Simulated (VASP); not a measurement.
# Ti2C (R-3m) in VASP: a series of runs

Runs on Ti2C. Level: LDA. Tasks: single point.

Program: VASP 6.6.1. These are calculated values, not measurements. Logs are shortened: lines on timing, memory, paths and dates and some standing lists are left out, and cuts for length are marked.

## (1) The structure

Symmetry: R-3m, No. 166, trigonal system. The conventional cell has a = 3.081 Å, b = 3.081 Å, c = 14.441 Å, α = 90.00°, β = 90.00°, γ = 120.00°. Ti (site symmetry 3m) is surrounded by 3 C at 2.11 Å. C (site symmetry -3m) is surrounded by 6 Ti at 2.11 Å.

The cell comes from a database or a generator and needn't be the stable form of this composition.

## (2) Single point, LDA

Input file INCAR:

```
PREC = Low ; ENCUT = 460
EDIFF = 1E-6 ; ISMEAR = 0
SIGMA = 0.05 ; LREAL = False
LASPH = True ; NELM = 100
ALGO = Normal ; ISIF = 2
LWAVE = False ; LCHARG = False
GGA = CA ; ADDGRID = False
```

Input file KPOINTS:

```
regular mesh
0
Gamma
  4 4 4
```

Input file POSCAR:

```
Ti2C
1.0
    1.5406981810      0.8895225095      4.8137698526
   -1.5406981810      0.8895225095      4.8137698526
    0.0000000000     -1.7790450191      4.8137698526
Ti C
2 1
Direct
    0.7545021700      0.7545021700      0.7545021700
    0.2454978300      0.2454978300      0.2454978300
    0.5000000000      0.5000000000      0.5000000000
```

Potentials or basis: VASP PAW LDA potentials, release 64 (Ti_sv, C).

Launch:

```sh
> cat potpaw_LDA.64/Ti_sv/POTCAR potpaw_LDA.64/C/POTCAR > POTCAR
> mpirun -np 1 vasp_std > vasp.out
```

OUTCAR:

```text
PREC = Low
   ENCUT = 460
   EDIFF = 1E-6
   ISMEAR = 0
   LREAL = False
   LASPH = True
   NELM = 100
   ISIF = 2
   GGA = CA

 Found     13 irreducible k-points:

 Following reciprocal coordinates:
            Coordinates               Weight
  0.000000  0.000000  0.000000      1.000000
  0.250000  0.000000 -0.000000      6.000000
  0.500000  0.000000 -0.000000      3.000000
  0.250000  0.250000 -0.000000      6.000000
  0.500000  0.250000 -0.000000     12.000000
 -0.250000  0.250000  0.000000      6.000000
   k-points           NKPTS =     13   k-points in BZ     NKDIM =     13   number of bands    NBANDS=     18
   number of dos      NEDOS =    301   number of ions     NIONS =      3
   total plane-waves  NPLWV =  21952
   dimension x,y,z NGX =    28 NGY =   28 NGZ =   28
   dimension x,y,z NGXF=    32 NGYF=   32 NGZF=   32
   ions per type =               2   1
   NGX,Y,Z   is equivalent  to a cutoff of   9.07,  9.07,  9.07 a.u.
   NGXF,Y,Z  is equivalent  to a cutoff of  10.37, 10.37, 10.37 a.u.
 SYSTEM =  unknown system
   PREC   = low       normal or accurate (medium, high low for compatibility)
   ISTART =      0    job   : 0-new  1-cont  2-samecut
   ICHARG =      2    charge: 1-file 2-atom 10-const
   ISPIN  =      1    spin polarized calculation?
   LNONCOLLINEAR =      F non collinear calculations
   LSORBIT =      F    spin-orbit coupling
   LASPH  =      T    aspherical Exc in radial PAW
   ENCUT  =  460.0 eV  33.81 Ry    5.81 a.u.   8.97  8.97  8.97*2*pi/ulx,y,z
   NELM   =    100;   NELMIN=  2; NELMDL= -5     # of ELM steps
   EDIFF  = 0.1E-05   stopping-criterion for ELM
   LREAL  =      F    real-space projection
   EDIFFG = 0.1E-04   stopping-criterion for IOM
   NSW    =      0    number of steps for IOM
   IBRION =     -1    ionic relax: 0-MD 1-quasi-New 2-CG
   NFREE  =      0    steps in history (QN), initial steepest desc. (CG)
   ISIF   =      2    stress and relaxation
   ISYM   =      2    0-nonsym 1-usesym 2-fastsym
   POTIM  = 0.5000    time-step for ionic-motion
   TEBEG  =    0.0;   TEEND  =   0.0 temperature during run
   PSTRESS=    0.0 pullay stress
   NELECT =      28.0000    total number of electrons
   NUPDOWN=      -1.0000    fix difference up-down
   EMIN   =  10.00;   EMAX   =-10.00  energy-range for DOS
   EFERMI =   0.00;   METHOD = LEGACY
   ISMEAR =     0;   SIGMA  =   0.05  broadening in eV -4-tet -1-fermi 0-gaus
   EFERMI_NEDOS =   21; number of points for ismear=-14 and -15
   IALGO  =     38    algorithm
   IMIX   =      4    mixing-type and parameters
     AMIX     =   0.40;   BMIX     =  1.00
     AMIX_MAG =   1.60;   BMIX_MAG =  1.00
  volume/ion in A,a.u.               =      13.19        89.04
  Fermi-wavevector in a.u.,A,eV,Ry     =   1.458670  2.756487 28.949376  2.127719
  Thomas-Fermi vector in A             =   2.575328
   LORBIT       =      0    0 simple, 1 ext, 2 COOP (PROOUT), +10 PAW based schemes
   GGA     = CA    functional components
   LHFCALC =     F    Hartree Fock is set to
   AEXX    =    0.0000 exact exchange contribution
   IVDW    =     0    specifies the selected vdW correction
   LEPSILON=     F    determine dielectric tensor
   LRPA    =     F    only Hartree local field effects (RPA)
 non-spin polarized calculation
 Gauss-broadening in eV      SIGMA  =   0.05
  energy-cutoff  :      460.00
  volume of cell :       39.58
 maximum number of plane-waves:       922
   NGX = 17   NGY = 17   NGZ = 17

 number of electron      28.0000107 magnetization

 Free energy of the ion-electron system (eV)
  ---------------------------------------------------
  ext. energy  EPLUGINS =         0.00000000
  ---------------------------------------------------
  free energy    TOTEN  =       -29.28080818 eV

  energy without entropy =      -29.27624044  energy(sigma->0) =      -29.27852431

 E-fermi :   8.2385     XC(G=0): -12.0974

 val. band max:        8.2381029291   @ k =  -0.2500   0.2500   0.0000
 cond. band min:       8.2742709660   @ k =   0.5000   0.0000  -0.0000
 fundamental gap:      0.0361680370
 Fermi energy:         8.2385356499

 k-point     1 :       0.0000    0.0000    0.0000
  band No.  band energies     occupation
      1     -47.8795      2.00000
      2     -47.7730      2.00000
      3     -24.8729      2.00000
      4     -24.3057      2.00000
      5     -24.3057      2.00000
      6     -24.2945      2.00000
[... 10 lines left out ...]
     17      10.0727      0.00000
     18      10.0727      0.00000

 k-point     2 :       0.2500    0.0000   -0.0000
  band No.  band energies     occupation
      1     -47.8415      2.00000
      2     -47.7651      2.00000
      3     -24.7738      2.00000
      4     -24.4830      2.00000
      5     -24.4005      2.00000
      6     -24.3465      2.00000
[... 10 lines left out ...]
     17       9.6494      0.00000
     18      10.4408      0.00000

 k-point     3 :       0.5000    0.0000   -0.0000
  band No.  band energies     occupation
      1     -47.7881      2.00000
      2     -47.7722      2.00000
      3     -24.6762      2.00000
      4     -24.6376      2.00000
      5     -24.5062      2.00000
      6     -24.4666      2.00000
[... 10 lines left out ...]
     17      10.8150      0.00000
     18      10.9936      0.00000

 k-point     4 :       0.2500    0.2500   -0.0000
  band No.  band energies     occupation
      1     -47.8397      2.00000
      2     -47.7668      2.00000
      3     -24.7788      2.00000
      4     -24.5168      2.00000
      5     -24.3919      2.00000
      6     -24.3683      2.00000
[... 10 lines left out ...]
     17      10.0220      0.00000
     18      10.1935      0.00000

 k-point     5 :       0.5000    0.2500   -0.0000
  band No.  band energies     occupation
      1     -47.7939      2.00000
      2     -47.7664      2.00000
      3     -24.7003      2.00000
      4     -24.6366      2.00000
      5     -24.5331      2.00000
      6     -24.4034      2.00000
[... 10 lines left out ...]
     17      10.6184      0.00000
     18      10.9883      0.00000

 k-point     6 :      -0.2500    0.2500    0.0000
  band No.  band energies     occupation
      1     -47.7979      2.00000
      2     -47.7624      2.00000
      3     -24.6814      2.00000
      4     -24.5783      2.00000
      5     -24.5624      2.00000
      6     -24.4498      2.00000
[... 10 lines left out ...]
     17      10.1902      0.00000
     18      11.0743      0.00000

 [... further k-points ...]

------------------------ aborting loop because EDIFF is reached ----------------------------------------

  FORCE on cell =-STRESS in cart. coord.  units (eV):
  Direction    XX          YY          ZZ          XY          YZ          ZX
  --------------------------------------------------------------------------------------
  -------------------------------------------------------------------------------------
  Total       -2.2840049     -2.2840049     -2.3522709      0.0000000      0.0000000      0.0000000
  in kB      -92.4477870    -92.4477870    -95.2109373      0.0000000      0.0000000      0.0000000
  external PRESSURE =     -93.3688371 kB  Pullay stress =       0.0000000 kB

 VOLUME and BASIS-vectors are now :
 -----------------------------------------------------------------------------
  energy-cutoff  :      460.00
  volume of cell :       39.58
      direct lattice vectors                 reciprocal lattice vectors
     1.540698181  0.889522510  4.813769853     0.324528195  0.187366441  0.069245798
    -1.540698181  0.889522510  4.813769853    -0.324528195  0.187366441  0.069245798
     0.000000000 -1.779045019  4.813769853     0.000000000 -0.374732882  0.069245798

 POSITION                                       TOTAL-FORCE (eV/Angst)
 -----------------------------------------------------------------------------------
      0.00000     -0.00000     10.89600         0.000000     -0.000000      0.324796
      0.00000     -0.00000      3.54531         0.000000      0.000000     -0.324796
      0.00000     -0.00000      7.22065        -0.000000      0.000000      0.000000
 -----------------------------------------------------------------------------------
    total drift:                               -0.000000      0.000000     -0.000000

  FREE ENERGIE OF THE ION-ELECTRON SYSTEM (eV)
  ---------------------------------------------------
  free  energy   TOTEN  =       -29.2808081756 eV

  energy  without entropy=      -29.2762404379  energy(sigma->0) =      -29.27852431
```

It took 7.2 s on 1 thread of AMD EPYC 9R14 (Zen 4), shared host; peak memory 0.09 GiB.

The run converged, but some of its settings lie outside the range that counts as converged, so its numbers aren't taken as properties of the crystal.

Results:

```
Free energy            : -29.2808 eV
Pressure               : -9.3 GPa
Largest force          : 0.325 eV/Å
Band gap on the k mesh : none (metal or under the smearing width)
```

Caveat: the k mesh is coarse (spacing up to 0.60 Å⁻¹), so the values aren't converged; the cutoff is under 1.25 times the usual one of these potentials, so pressure, stress and relaxed cells hold a basis-set (Pulay) error.

## (3) Single point, LDA

INCAR is that of step 2.

KPOINTS is that of step 2.

Input file POSCAR:

```
Ti2C
1.0
    1.5406981810      0.8895225095      4.8137698526
   -1.5406981810      0.8895225095      4.8137698526
    0.0000000000     -1.7790450191      4.8137698526
Ti C
2 1
Direct
    0.7450900000      0.7988020000      0.7202090000
    0.2271710000      0.2861310000      0.2134460000
    0.5076900000      0.5134780000      0.4918170000
```

Potentials or basis: VASP PAW LDA potentials, release 64 (Ti_sv, C).

Launch:

```sh
> cat potpaw_LDA.64/Ti_sv/POTCAR potpaw_LDA.64/C/POTCAR > POTCAR
> mpirun -np 1 vasp_std > vasp.out
```

OUTCAR:

```text
PREC = Low
   ENCUT = 460
   EDIFF = 1E-6
   ISMEAR = 0
   LREAL = False
   LASPH = True
   NELM = 100
   ISIF = 2
   GGA = CA

 Found     36 irreducible k-points:

 Following reciprocal coordinates:
            Coordinates               Weight
  0.000000  0.000000  0.000000      1.000000
  0.250000  0.000000 -0.000000      2.000000
  0.000000  0.250000 -0.000000      2.000000
 -0.000000 -0.000000  0.250000      2.000000
  0.500000  0.000000 -0.000000      1.000000
  0.000000  0.500000 -0.000000      1.000000
   k-points           NKPTS =     36   k-points in BZ     NKDIM =     36   number of bands    NBANDS=     18
   number of dos      NEDOS =    301   number of ions     NIONS =      3
   total plane-waves  NPLWV =  21952
   dimension x,y,z NGX =    28 NGY =   28 NGZ =   28
   dimension x,y,z NGXF=    32 NGYF=   32 NGZF=   32
   ions per type =               2   1
   NGX,Y,Z   is equivalent  to a cutoff of   9.07,  9.07,  9.07 a.u.
   NGXF,Y,Z  is equivalent  to a cutoff of  10.37, 10.37, 10.37 a.u.
 SYSTEM =  unknown system
   PREC   = low       normal or accurate (medium, high low for compatibility)
   ISTART =      0    job   : 0-new  1-cont  2-samecut
   ICHARG =      2    charge: 1-file 2-atom 10-const
   ISPIN  =      1    spin polarized calculation?
   LNONCOLLINEAR =      F non collinear calculations
   LSORBIT =      F    spin-orbit coupling
   LASPH  =      T    aspherical Exc in radial PAW
   ENCUT  =  460.0 eV  33.81 Ry    5.81 a.u.   8.97  8.97  8.97*2*pi/ulx,y,z
   NELM   =    100;   NELMIN=  2; NELMDL= -5     # of ELM steps
   EDIFF  = 0.1E-05   stopping-criterion for ELM
   LREAL  =      F    real-space projection
   EDIFFG = 0.1E-04   stopping-criterion for IOM
   NSW    =      0    number of steps for IOM
   IBRION =     -1    ionic relax: 0-MD 1-quasi-New 2-CG
   NFREE  =      0    steps in history (QN), initial steepest desc. (CG)
   ISIF   =      2    stress and relaxation
   ISYM   =      2    0-nonsym 1-usesym 2-fastsym
   POTIM  = 0.5000    time-step for ionic-motion
   TEBEG  =    0.0;   TEEND  =   0.0 temperature during run
   PSTRESS=    0.0 pullay stress
   NELECT =      28.0000    total number of electrons
   NUPDOWN=      -1.0000    fix difference up-down
   EMIN   =  10.00;   EMAX   =-10.00  energy-range for DOS
   EFERMI =   0.00;   METHOD = LEGACY
   ISMEAR =     0;   SIGMA  =   0.05  broadening in eV -4-tet -1-fermi 0-gaus
   EFERMI_NEDOS =   21; number of points for ismear=-14 and -15
   IALGO  =     38    algorithm
   IMIX   =      4    mixing-type and parameters
     AMIX     =   0.40;   BMIX     =  1.00
     AMIX_MAG =   1.60;   BMIX_MAG =  1.00
  volume/ion in A,a.u.               =      13.19        89.04
  Fermi-wavevector in a.u.,A,eV,Ry     =   1.458670  2.756487 28.949376  2.127719
  Thomas-Fermi vector in A             =   2.575328
   LORBIT       =      0    0 simple, 1 ext, 2 COOP (PROOUT), +10 PAW based schemes
   GGA     = CA    functional components
   LHFCALC =     F    Hartree Fock is set to
   AEXX    =    0.0000 exact exchange contribution
   IVDW    =     0    specifies the selected vdW correction
   LEPSILON=     F    determine dielectric tensor
   LRPA    =     F    only Hartree local field effects (RPA)
 non-spin polarized calculation
 Gauss-broadening in eV      SIGMA  =   0.05
  energy-cutoff  :      460.00
  volume of cell :       39.58
 maximum number of plane-waves:       922
   NGX = 17   NGY = 17   NGZ = 17

 number of electron      28.0000095 magnetization

 Free energy of the ion-electron system (eV)
  ---------------------------------------------------
  ext. energy  EPLUGINS =         0.00000000
  ---------------------------------------------------
  free energy    TOTEN  =       -29.17140175 eV

  energy without entropy =      -29.16873574  energy(sigma->0) =      -29.17006874

 E-fermi :   8.1741     XC(G=0): -12.0745

 val. band max:        8.1685979857   @ k =   0.2500   0.0000  -0.2500
 cond. band min:       8.2266114344   @ k =   0.5000   0.0000  -0.0000
 fundamental gap:      0.0580134487
 Fermi energy:         8.1740940086

 k-point     1 :       0.0000    0.0000    0.0000
  band No.  band energies     occupation
      1     -47.8844      2.00000
      2     -47.7380      2.00000
      3     -24.8843      2.00000
      4     -24.3135      2.00000
      5     -24.3000      2.00000
      6     -24.2747      2.00000
[... 10 lines left out ...]
     17      10.0338      0.00000
     18      10.0582      0.00000

 k-point     2 :       0.2500    0.0000   -0.0000
  band No.  band energies     occupation
      1     -47.8500      2.00000
      2     -47.7260      2.00000
      3     -24.7909      2.00000
      4     -24.4887      2.00000
      5     -24.3832      2.00000
      6     -24.3512      2.00000
[... 10 lines left out ...]
     17       9.6349      0.00000
     18      10.4038      0.00000

 k-point     3 :       0.0000    0.2500   -0.0000
  band No.  band energies     occupation
      1     -47.8498      2.00000
      2     -47.7264      2.00000
      3     -24.7901      2.00000
      4     -24.4985      2.00000
      5     -24.3671      2.00000
      6     -24.3464      2.00000
[... 10 lines left out ...]
     17       9.6761      0.00000
     18      10.4406      0.00000

 k-point     4 :      -0.0000   -0.0000    0.2500
  band No.  band energies     occupation
      1     -47.8498      2.00000
      2     -47.7263      2.00000
      3     -24.7911      2.00000
      4     -24.4921      2.00000
      5     -24.3842      2.00000
      6     -24.3485      2.00000
[... 10 lines left out ...]
     17       9.6348      0.00000
     18      10.4157      0.00000

 k-point     5 :       0.5000    0.0000   -0.0000
  band No.  band energies     occupation
      1     -47.8126      2.00000
      2     -47.7166      2.00000
      3     -24.7036      2.00000
      4     -24.6540      2.00000
      5     -24.4971      2.00000
      6     -24.4140      2.00000
[... 10 lines left out ...]
     17      10.8726      0.00000
     18      10.9356      0.00000

 k-point     6 :       0.0000    0.5000   -0.0000
  band No.  band energies     occupation
      1     -47.8119      2.00000
      2     -47.7176      2.00000
      3     -24.6983      2.00000
      4     -24.6626      2.00000
      5     -24.4846      2.00000
      6     -24.4156      2.00000
[... 10 lines left out ...]
     17      10.9279      0.00000
     18      10.9663      0.00000

 [... further k-points ...]

------------------------ aborting loop because EDIFF is reached ----------------------------------------

  FORCE on cell =-STRESS in cart. coord.  units (eV):
  Direction    XX          YY          ZZ          XY          YZ          ZX
  --------------------------------------------------------------------------------------
  -------------------------------------------------------------------------------------
  Total       -1.5932435     -1.4800579     -1.3315841      0.2209794      0.1180490      0.1536942
  in kB      -64.4884075    -59.9070876    -53.8974348      8.9444022      4.7781706      6.2209531
  external PRESSURE =     -59.4309766 kB  Pullay stress =       0.0000000 kB

 VOLUME and BASIS-vectors are now :
 -----------------------------------------------------------------------------
  energy-cutoff  :      460.00
  volume of cell :       39.58
      direct lattice vectors                 reciprocal lattice vectors
     1.540698181  0.889522510  4.813769853     0.324528195  0.187366441  0.069245798
    -1.540698181  0.889522510  4.813769853    -0.324528195  0.187366441  0.069245798
     0.000000000 -1.779045019  4.813769853     0.000000000 -0.374732882  0.069245798

 POSITION                                       TOTAL-FORCE (eV/Angst)
 -----------------------------------------------------------------------------------
     -0.08275      0.09204     10.89886         0.509115     -0.440567      0.256608
     -0.09084      0.07686      3.49840         0.735503     -0.323815      0.824940
     -0.00892      0.03339      7.28316        -1.244618      0.764382     -1.081548
 -----------------------------------------------------------------------------------
    total drift:                               -0.000430     -0.000485      0.007379

  FREE ENERGIE OF THE ION-ELECTRON SYSTEM (eV)
  ---------------------------------------------------
  free  energy   TOTEN  =       -29.1714017473 eV

  energy  without entropy=      -29.1687357365  energy(sigma->0) =      -29.17006874
```

stdout:

```text
POSCAR found type information on POSCAR TiC
 POSCAR found :  2 types and       3 ions
 scaLAPACK will be used
 LDA part: xc-table for (Slater(with rela. corr.)+CA(PZ))
 , standard interpolation
 POSCAR, INCAR and KPOINTS ok, starting setup
 FFT: planning ... GRIDC
 FFT: planning ... GRID_SOFT
 FFT: planning ... GRID
 WAVECAR not read
 entering main loop
```

Wall time 18 s (1 thread of AMD EPYC 9R14 (Zen 4), shared host); peak memory 0.1 GiB.

These settings aren't checked as converged: the numbers below hold their error.

What came out:

```yaml
Free_energy: -29.1714 eV
Pressure: -5.9 GPa
Largest_force: 1.817 eV/Å
Band_gap_on_the_k_mesh: none (metal or under the smearing width)
```

Caveat: the k mesh is coarse (spacing up to 0.60 Å⁻¹), so the values aren't converged; the cutoff is under 1.25 times the usual one of these potentials, so pressure, stress and relaxed cells hold a basis-set (Pulay) error.
